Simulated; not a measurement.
The system is AgAu.

```
Au Ag
1.0
     1.45759    0.84154    4.73064
    -1.45759    0.84154    4.73064
     0.00000   -1.68308    4.73064
Au Ag
1 1
Cartesian
  0.0000 0.0000 7.0960
  0.0000 0.0000 0.0000
```

The cell comes from a database or a generator and needn't be the stable form of this composition.

Base run:

```yaml
Program: an electronic-structure code
Functional: PBEsol
Potentials_or_basis: all-electron LAPW, scalar-relativistic
Cutoff: 242 eV
Density_cutoff: 968 eV
Basis_error_allowed: 0.001 eV/atom
k_mesh: 11 × 11 × 11
Occupations: fermi-dirac, width 0.05 eV
Spin: no spin polarisation
```

Its results: pressure -4.8 GPa.

**Question.** The run is repeated on the same cell with these changes: functional from PBEsol to LDA. What comes out?

**Answer.** Pressure -9.3 GPa.

LDA binds more tightly than PBEsol, so the same cell stands under less pressure.

Not every run made on this cell is shown here.

Wall-clock times with 2 atoms in the input: PBEsol single point, 53 s on one thread of Intel Xeon Platinum 8488C (Sapphire Rapids); LDA band structure, 60 s on one thread of Arm Neoverse V2. This isn't a like-for-like benchmark. The hosts were shared with other jobs. The program was a development build.
